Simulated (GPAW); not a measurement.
## PW: single point with PBEsol

The system is PW.

```
CELL_PARAMETERS angstrom
5.71700 0.00000 0.00000
0.00000 3.23800 0.00000
0.00000 0.00000 6.21900
ATOMIC_POSITIONS crystal
W 0.50000 0.75000 0.32500
W 0.50000 0.25000 0.67500
W 0.00000 0.25000 0.82500
W 0.00000 0.75000 0.17500
P 0.30000 0.75000 0.88000
P 0.70000 0.25000 0.12000
P 0.20000 0.25000 0.38000
P 0.80000 0.75000 0.62000
```

* Program: GPAW 26.7.0
* Task: single point
* Functional: PBEsol
* Potentials or basis: PAW data sets generated in the run's folder for this functional
* Cutoff: 600 eV
* Basis: pw
* k mesh: 5 × 8 × 5
* Occupations: fermi-dirac, width 0.05 eV
* Spin: no spin polarisation
* Maxiter: 150

- Pressure: 16.0 GPa
- Largest force: 2.937 eV/Å
- Band gap on the k mesh: none (metal or under the smearing width)

Forces on the atoms (eV/Å):
```
W   -0.213  0.000 -0.529
W    0.213  0.000  0.529
W    0.213  0.000 -0.529
W   -0.213  0.000  0.529
P   -0.232  0.000  2.928
P    0.232  0.000 -2.928
P    0.232  0.000  2.928
P   -0.232  0.000 -2.928
```

Stress tensor (GPa, compression positive):
```
13.15  0.00  0.00
 0.00 21.27  0.00
 0.00  0.00 13.69
```

Levels at points of the mesh, in eV from the Fermi level:
```tsv
k point	band 36	band 37	band 38	band 39	band 40	band 41
(0.00, 0.00, 0.00)	-1.51	-0.98	-0.74	-0.61	-0.37	0.90
(0.00, 0.50, 0.00)	-1.98	-0.50	-0.50	-0.42	-0.42	1.51
```

It took 18 min on 1 thread of Intel(R) Xeon(R) Processor @ 2.50GHz (Skylake/Cascade Lake), on a shared host, peak memory 0.71 GiB.

Caveat: so large a pressure means that the cell lies far from this level's equilibrium, or that cutoff or potentials fall short; forces of over 1 eV/Å show positions far from the minimum, so gaps and moduli don't describe the material at rest. The run has no spin-orbit coupling, so splittings on W are missing.
